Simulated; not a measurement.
**EuCuP: what a change of kpoints.mp_grid.shift, basis.xc_grid does**

Level of theory: PBEsol, collinear spin, scalar-relativistic; plane waves to 420 eV (PAW set soft_2), k-mesh 3×3×3. These are the settings of the reference run.

Cell:

```
cell
1.0
    -3.9864   -6.9047    0.0000
     7.9728    0.0000    0.0000
     0.0000    0.0000    8.0495
Cu Eu P
8 8 8
Direct
  0.3333 0.1667 0.2500
  0.3333 0.6667 0.2500
  0.8333 0.1667 0.2500
  0.8333 0.6667 0.2500
  0.1667 0.8333 0.7500
  0.1667 0.3333 0.7500
  0.6667 0.8333 0.7500
  0.6667 0.3333 0.7500
  0.5000 0.5000 0.0000
  0.5000 0.0000 0.0000
  0.0000 0.5000 0.0000
  0.0000 0.0000 0.0000
  0.5000 0.5000 0.5000
  0.5000 0.0000 0.5000
  0.0000 0.5000 0.5000
  0.0000 0.0000 0.5000
  0.3333 0.1667 0.7500
  0.3333 0.6667 0.7500
  0.8333 0.1667 0.7500
  0.8333 0.6667 0.7500
  0.1667 0.8333 0.2500
  0.1667 0.3333 0.2500
  0.6667 0.8333 0.2500
  0.6667 0.3333 0.2500
```

The reference run of this cell is solved again as a single point with these keys changed:

| key | reference run | changed run |
| --- | --- | --- |
| kpoints.mp_grid.shift | [0.0, 0.0, 0.0] | [0.5, 0.5, 0.5] |
| basis.xc_grid | 2 | 1 |

Problem. How far do the results move?

Solution. 

```
                                    quantity  reference run  changed run
energy, changed less reference (meV an atom)              0         -3.9
                              pressure (GPa)            0.0          0.0
                        largest force (eV/Å)           0.00         0.02
                        gap on the mesh (eV)           0.00         0.00
                     moment of the cell (μB)          55.94        56.00
```

The energy moves by 3.9 meV an atom (0.09 eV for the cell). It took 20 iterations.

Caveats: the reference run: 4f shell without a U, which puts 4f levels too near the Fermi level; the reference run: open f or d shells may hold a state above the lowest; a single point, atoms not relaxed again.

Run times: 3 timed runs behind this (inputs of 6 to 24 atoms) needed 53 to 63 s of wall time each, on 8 threads of Arm Neoverse N1. For example: PBEsol cell relaxation (6 atoms), 53 s; PBEsol single point (24 atoms), 60 s. Launch command: `dft run input.yaml --threads 8 --pin off --max-ram 14336MiB --backend cpu --events-out ev --progress --plain --runs-dir out`. The times give a sense of scale, and aren't a controlled comparison. The hosts were shared, so the times are rough. The program was a development build.
